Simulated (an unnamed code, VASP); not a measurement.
**PbO: VASP beside the unnamed code**

Wanted: the spread between two codes on one cell, functional and k mesh. The cell is taken from a series of runs on this material, whose earlier steps may have relaxed, scaled, displaced or heated it; both programs get it as it stands.

Calculated with the unnamed code; plane waves, with VASP 6.6.1 beside it; HSE06.

## Step 1: Set-up

It takes space group Pca2_1 (No. 29, orthorhombic). Conventional cell: a = 5.791 Å, b = 6.255 Å, c = 5.452 Å, α = 90.00°, β = 90.00°, γ = 90.00°. Nearest to Pb lie 3 O at 2.25 to 2.26 Å. Nearest to O lie 3 Pb at 2.25 to 2.26 Å. Farther neighbours and most contacts between anions are not listed.

## Step 2: unnamed code: single point, HSE06

Unnamed-code runs on PAW files that the input asks for by source.

A single point takes one fixed geometry, so differences don't come from the geometry; what else differs is listed under the comparison.

File input.yaml:

```yaml
crystal:
  lattice:
    - [0.0, 0.0, 5.4517]
    - [5.79079, 0.0, 0.0]
    - [0.0, 6.25512, 0.0]
  atoms:
    - { symbol: Pb, position: [0.752484, 0.474081, 0.2892442064] }
    - { symbol: Pb, position: [0.752484, 0.974081, 0.7107557936] }
    - { symbol: Pb, position: [0.252484, 0.525919, 0.7107557936] }
    - { symbol: Pb, position: [0.252484, 0.025919, 0.2892442064] }
    - { symbol: O, position: [0.86705, 0.115667, 0.3900175652] }
    - { symbol: O, position: [0.86705, 0.615667, 0.6099824348] }
    - { symbol: O, position: [0.36705, 0.384333, 0.3900175652] }
    - { symbol: O, position: [0.36705, 0.884333, 0.6099824348] }
kpoints:
  mp_grid: { grid: [2, 2, 2] }
hamiltonian:
  xc: hse06
  pseudopotentials: { kind: paw, source: dft }
scf:
  occupations: { method: fixed }
  n_extra_bands: 6
  lower_state_search: "off"
  convergence: { dr2_threshold: 1.0e-09 }
output:
  eigenvalues: true
```

Launch:

```console
dft run input.yaml --threads 8 --pin off --max-ram 18432MiB --backend cpu --events-out ev --progress --plain --runs-dir out
```

Numbers of over 12 decimals in the logs are rounded to 6 here.

Output:

```text
scf.n_extra_bands = 6 over 56 filled bands (N_el = 112.0): the run solves 62 bands
exact exchange: scf.exx.singularity resolves to wigner_seitz, which cuts the screened interaction at the faces of the exchange supercell's Wigner-Seitz cell, so that each pair interacts once, at the shortest of its separations (the periodic images that this leaves out come, for a point-like exchange hole, to about 0.001 eV on a filled level). The cut falls within the interaction's reach, and what an exchange supercel [...]
Engine: dft, aarch64-unknown-linux-gnu
Pseudopotentials: kind: paw
Pseudopotential: Pb, paw, valence charge 22, recommended cutoff 580 eV (normal), Pb.paw
Pseudopotential: O, paw, valence charge 6, recommended cutoff 930 eV (normal), O.paw
Functional definition: HSE06
  parameter a = 0.25
  parameter omega = 0.11/bohr
  exchange = pbe_x - a*pbe_x_sr(omega) + a*exact_x_sr(omega)
  correlation = pbe_c
davidson cushion auto → on  (no smearing: the cushion is to keep the highest requested band from converging to the state above it; pin scf.eigensolver.cushion to override)
Crystal: 8 atoms, lattice volume = 197.472 Å³
Basis set: ecut = 930 eV, 12733 PW (Γ)
Bands: 62, of which v1, the nominal top of the filled ones, is band 56 counted from 1 (55 counted from 0)
Symmetry: 4 space group operations
Space group: Pca21 (ITA 29), of the structure as read, at distance tolerance 5.8e-5 Å
k-points: 8
Non-local potential: Pb, projectors of the file, l = 0: 3, l = 1: 3, l = 2: 3, l = 3: 2
Non-local potential: O, projectors of the file, l = 0: 2, l = 1: 2, l = 2: 1
PAW form: soft (Blöchl's): semilocal exchange-correlation on the pseudo side does not see the compensation charge
PAW frozen core: Pb, regenerated for the run's functional, and the local potential with it (the file was generated under x = pbe(κ = 0.804, μ = 0.219515), c = pbe(β = 0.066725))
PAW frozen core: O, regenerated for the run's functional, and the local potential with it (the file was generated under x = pbe(κ = 0.804, μ = 0.219515), c = pbe(β = 0.066725))
PAW one-centre angular grid: Pb, 590 points (default); XC on 64 Gauss nodes
PAW one-centre angular grid: O, 110 points (default); XC on 64 Gauss nodes
Initial density: superposition of atomic densities (chi_scale 0.1, normalization cell, long waves kept (reshape's long-wave potential 0.26 eV rms))
Initial wavefunctions: pseudopotential atomic-orbital guess
Functional: x = pbe(κ = 0.804, μ = 0.219515), c = pbe(β = 0.066725), warm-up for x = pbe(κ = 0.804, μ = 0.219515) + 0.25 (exact − pbe) at short range (hse, ω = 0.207870 Å⁻¹), c = pbe(β = 0.066725); HSE06 as pw.x's `hse` composes it (authors' and Libxc's form: `xc: wpbeh`)
SCF iter   1: F=—  HF=-63441.664538 eV  |F-HF|=—  |Δ(HF+E_count)|=         —  Δρ=4.08e-2  dr2=3.75e0  ethr=1.00e-1  ⟨swp⟩=3.8  Hψ=1299  notcnv=0
preconditioner: auto → none  [insulator: Δε(μ)=2.779 eV  Ē_g=14.988 eV  n_scr=48 (ndim 8)  ℏωp=23.6 eV  f_vac=0.158]
SCF iter   2: F=—  HF=-63441.164441 eV  |F-HF|=—  |Δ(HF+E_count)|=   5.00e-1  Δρ=3.77e-2  dr2=1.91e0  ethr=3.35e-3  ⟨swp⟩=3.4  Hψ=1330  notcnv=0
SCF iter   3: F=—  HF=-63440.977979 eV  |F-HF|=—  |Δ(HF+E_count)|=   1.86e-1  Δρ=1.61e-2  dr2=7.57e-1  ethr=1.71e-3  ⟨swp⟩=3.0  Hψ=1243  notcnv=0
SCF iter   4: F=—  HF=-63440.874742 eV  |F-HF|=—  |Δ(HF+E_count)|=   1.03e-1  Δρ=7.19e-3  dr2=1.21e-1  ethr=6.76e-4  ⟨swp⟩=2.6  Hψ=1106  notcnv=0
iter 5 solved again at ethr=6.20e-6 eV; its pass at ethr=1.08e-4 eV (dr2=6.94e-3 eV) is discarded
SCF iter   5: F=—  HF=-63440.864908 eV  |F-HF|=—  |Δ(HF+E_count)|=   9.83e-3  Δρ=1.73e-3  dr2=6.92e-3  ethr=6.20e-6  ⟨swp⟩=2.8  Hψ=2257  notcnv=0
SCF iter   6: F=-63440.865179 eV  HF=-63440.865098 eV  |F-HF|=8.12e-5  |Δ(HF+E_count)|=   1.90e-4  Δρ=3.86e-4  dr2=1.39e-4  ethr=6.18e-6  ⟨swp⟩=3.0  Hψ=1191  notcnv=0
SCF 1 stopped early in 6 iterations: F = -63440.865179 eV  dr2 = 1.39e-4
  greatest PAW one-centre occupation: 1.000 electrons in one spin orbital (limit 2), on the Pb atom at site 1 (counted from 0), in its partial waves of l = 0
Initial density: handed on by an earlier stage of this run
Initial wavefunctions: those handed on with the density
Functional: x = pbe(κ = 0.804, μ = 0.219515) + 0.25 (exact − pbe) at short range (hse, ω = 0.207870 Å⁻¹), c = pbe(β = 0.066725); HSE06 as pw.x's `hse` composes it (authors' and Libxc's form: `xc: wpbeh`)
Exchange kernel: α = 0.2500, screened, ω = 0.2079 Å⁻¹, Wigner–Seitz truncation, v(0) = 967.5115 eV·Å³, q-mesh 2×2×2, nearest image of the exchange supercell L = 10.90 Å, pair-density grid 40×40×45, without the augmentation charges, whose exchange is taken in its separable form by FFT convolution over the k-point mesh (sized by the pseudopotential files, 60×60×64 at the most), smooth part of the exact exchange by density-matrix convolution
Frozen-core exchange: fock
SCF iter   1: F=—  HF=-63450.673241 eV  |F-HF|=—  |Δ(HF+E_count)|=         —  Δρ=8.40e-3  dr2=1.65e-1  ethr=1.24e-6  ⟨swp⟩=6.4  Hψ=2509  notcnv=0
preconditioner: auto → none  [insulator: Δε(μ)=3.359 eV  Ē_g=16.653 eV  n_scr=48 (ndim 8)  ℏωp=23.6 eV  f_vac=0.230]
SCF iter   2: F=—  HF=-63450.626990 eV  |F-HF|=—  |Δ(HF+E_count)|=   4.63e-2  Δρ=2.13e-3  dr2=9.80e-3  ethr=1.24e-6  ⟨swp⟩=4.0  Hψ=1999  notcnv=0
SCF iter   3: F=—  HF=-63450.662469 eV  |F-HF|=—  |Δ(HF+E_count)|=   3.55e-2  Δρ=1.26e-3  dr2=2.50e-3  ethr=1.24e-6  ⟨swp⟩=4.0  Hψ=1630  notcnv=0
SCF iter   4: F=—  HF=-63450.661761 eV  |F-HF|=—  |Δ(HF+E_count)|=   7.09e-4  Δρ=1.95e-4  dr2=1.18e-4  ethr=1.24e-6  ⟨swp⟩=3.0  Hψ=1361  notcnv=0
SCF iter   5: F=—  HF=-63450.662392 eV  |F-HF|=—  |Δ(HF+E_count)|=   6.31e-4  Δρ=1.93e-4  dr2=7.54e-5  ethr=5.40e-8  ⟨swp⟩=4.0  Hψ=1664  notcnv=0
SCF iter   6: F=-63450.662373 eV  HF=-63450.662374 eV  |F-HF|=5.81e-7  |Δ(HF+E_count)|=   1.84e-5  Δρ=1.67e-5  dr2=2.08e-6  ethr=5.40e-8  ⟨swp⟩=3.0  Hψ=1213  notcnv=0
SCF 2 stopped early in 6 iterations: F = -63450.662373 eV  dr2 = 2.08e-6
  greatest PAW one-centre occupation: 1.000 electrons in one spin orbital (limit 2), on the Pb atom at site 3 (counted from 0), in its partial waves of l = 0
hybrid outer 1: dexx = +4.302e-2 eV, tail = 3.06e-5 eV
Exchange kernel: α = 0.2500, screened, ω = 0.2079 Å⁻¹, Wigner–Seitz truncation, v(0) = 967.5115 eV·Å³, q-mesh 2×2×2, nearest image of the exchange supercell L = 10.90 Å, pair-density grid 40×40×45, without the augmentation charges, whose exchange is taken in its separable form by FFT convolution over the k-point mesh (sized by the pseudopotential files, 60×60×64 at the most), smooth part of the exact exchange by density-matrix convolution
Frozen-core exchange: fock
SCF iter   1: F=—  HF=-63450.662722 eV  |F-HF|=—  |Δ(HF+E_count)|=         —  Δρ=3.59e-5  dr2=2.38e-6  ethr=1.37e-7  ⟨swp⟩=3.4  Hψ=1269  notcnv=0
preconditioner: auto → none  [insulator: Δε(μ)=3.300 eV  Ē_g=16.594 eV  n_scr=48 (ndim 8)  ℏωp=23.6 eV  f_vac=0.238]
SCF iter   2: F=—  HF=-63450.662721 eV  |F-HF|=—  |Δ(HF+E_count)|=   3.83e-7  Δρ=1.51e-5  dr2=4.49e-7  ethr=1.84e-9  ⟨swp⟩=3.1  Hψ=1460  notcnv=0
SCF iter   3: F=—  HF=-63450.662723 eV  |F-HF|=—  |Δ(HF+E_count)|=   1.22e-6  Δρ=7.66e-6  dr2=1.33e-7  ethr=2.59e-10  ⟨swp⟩=4.5  Hψ=1318  notcnv=0  defer=3
iter 4 solved again at ethr=1.18e-12 eV; its pass at ethr=1.10e-10 eV (dr2=1.32e-9 eV) is discarded
SCF iter   4: F=—  HF=-63450.662722 eV  |F-HF|=—  |Δ(HF+E_count)|=   3.55e-8  Δρ=1.46e-6  dr2=7.04e-9  ethr=4.63e-12 (applied; sched 1.18e-12)  ⟨swp⟩=3.0  Hψ=2453  notcnv=0
SCF iter   5: F=—  HF=-63450.662723 eV  |F-HF|=—  |Δ(HF+E_count)|=   5.78e-8  Δρ=2.20e-6  dr2=1.14e-8  ethr=5.94e-12 (applied; sched 1.12e-12)  ⟨swp⟩=5.4  Hψ=1505  notcnv=0  defer=3
SCF iter   6: F=-63450.662723 eV  HF=-63450.662723 eV  |F-HF|=4.58e-10  |Δ(HF+E_count)|=   2.80e-9  Δρ=5.31e-7  dr2=9.86e-10  ethr=5.36e-12 (applied; sched 1.12e-12)  ⟨swp⟩=3.1  Hψ=1385  notcnv=0
SCF 3 converged in 6 iterations: F = -63450.662723 eV  dr2 = 9.86e-10
hybrid outer 2: dexx = +1.644e-6 eV, tail = 6.38e-9 eV, Δε = 5.89e-4 eV (about 8.05e-6 eV left of the loop's levels)
the search or the solves at the SCF's close seem to have found levels that the self-consistency loop had missed (the run counts 3). By its estimate they hold under 1e-12 electrons; where the run keeps them, the occupations were computed again with them
hybrid SCF converged: 2 outer / 12 inner (+6 warm-up), last move |dexx| = 1.64e-6 eV, tail = 6.38e-9 eV
Stability not checked: this state was not tested for a lower state beside it, because the functional holds exact exchange (a hybrid, or Hartree-Fock), whose exchange loop this test does not read (fock_operator; see scf.lower_state_search)
Free energy (F): -63450.662723 eV
Frozen-core exchange: fock
Harris-Foulkes:  -63450.662723 eV  (|F-HF|=4.58e-10)
Internal energy: -63450.662723 eV  (E = F + TS)
E sigma→0 (E₀):  -63450.662723 eV
Fermi energy:    6.204339 eV
--- Per-component energies (eV) ---
  E_band       = -3393.865951
  E_kinetic    = 4168.720075
  E_local      = -26590.213507  (includes V_loc(G=0)·N_el)
  E_nonlocal   = 5905.482842
  E_hartree    = 9009.154254
  E_xc         = -1047.444550
  E_vxc        = -1280.195332  (∫ρ·V_xc dr)
  E_exx        = -437.946225  (= α·E_x^exact, valence–valence)
  E_paw        = -42484.047782  (= ΣΔE_a)
  E_vpaw       = -2740.076221  (= ΣTr[D̂ρ^β])
  E_aug_tail   = -0.000009  (compensation charges beyond the density's cutoff)
  E_ewald      = -11967.401079
  E_core_change = -6.966742  (= ΣΔE_core)
  E_smearing   = -0.000000  (= −TS)
  E_closure    = 0.000000  (closes the sum)
  Σ components = -63450.662723   (vs F -63450.662723, Δ=-7.28e-12)
--- Band table (eV; the first three rows and the last of 8) ---
  k-point 0: bands = [... 52 lower, 4.8431, 5.1251, 5.6035, 6.2043, 10.1398, 10.2401, 10.4997, 11.7631, ... 2 higher]
  k-point 1: bands = [... 52 lower, 4.9753, 5.4718, 5.6073, 5.8181, 10.3638, 10.5732, 10.6254, 11.5634, ... 2 higher]
  k-point 2: bands = [... 52 lower, 4.8535, 4.8535, 5.6207, 5.6207, 11.1761, 11.1761, 11.5464, 11.5464, ... 2 higher]
  k-point 7: bands = [... 52 lower, 5.2522, 5.2522, 5.2522, 5.2522, 9.5040, 9.5040, 9.5040, 9.5040, ... 2 higher]
```

The job ended after 78 s (8 threads of Arm Neoverse V1, shared host; peak memory 12 GiB).

Reading the cycles: dr2 is the Hartree energy of the density residual (eV), the measure of convergence; HF is the Harris–Foulkes estimate of the energy, which meets the free energy F at convergence.

(Continued in part 2 of 2.)

[Lines on the potential files, build, host, timing and source positions are cut from VASP's logs without a mark.]

[Logs are printed without paths, hosts, clocks, repeated set-up lines and the standing remarks that a program may print on its own settings, such as how far it seeks lower states.]

[Hosts, paths, dates, database ids (printed as entryN), source tags and the programs' standing remarks are cut or masked in the printed files.]

[VASP runs that did not converge can be left out without a line of their own.]
